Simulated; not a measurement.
**Two states of NiF2**

```
F Ni
1.0
     4.60187    0.00000    0.00000
     0.00000    4.60187    0.00000
     0.00000    0.00000    3.05188
F Ni
4 2
Direct
  0.30369 0.30369 0.00000
  0.19631 0.80369 0.50000
  0.69631 0.69631 0.00000
  0.80369 0.19631 0.50000
  0.00000 0.00000 0.00000
  0.50000 0.50000 0.50000
```

The numbers come from plane-wave PAW DFT: PBE, with U_eff = 1.39 eV on Ni d (all-electron-ortho-atomic projectors), 420 eV, 5×5×8 Γ-centred k points, gaussian occupations (width 0.1436 eV). Nothing was relaxed.

State A: Ni5 up, Ni6 up (collinear spin). State B: Ni5 down, Ni6 up (collinear spin).

Compare the two self-consistent states.

State B is lower by 17.2 meV an atom at zero smearing.

```json
{"state": "A", "free energy (meV/atom)": "17.2", "largest moment in a small sphere (μB)": "1.69", "net moment (μB/cell)": "4.00", "gap on mesh (eV)": "1.75", "pressure (GPa)": "9.9", "largest force (eV/Å)": "0.07"}
{"state": "B", "free energy (meV/atom)": "0.0", "largest moment in a small sphere (μB)": "1.64", "net moment (μB/cell)": "0.00", "gap on mesh (eV)": "2.43", "pressure (GPa)": "9.3", "largest force (eV/Å)": "0.12"}
```

Origin: a database entry at a rescaled volume. Caveats: gaps of Fe, Co and Ni magnets come out low on these datasets; an odd or shifted mesh can miss the band edges, so this level's true gap may be smaller.

Run times: of two timed runs behind this (inputs of 6 atoms), the shorter needed 58 s of wall time and the longer 2.1 min, on one thread (processor not recorded). The program was a development build.
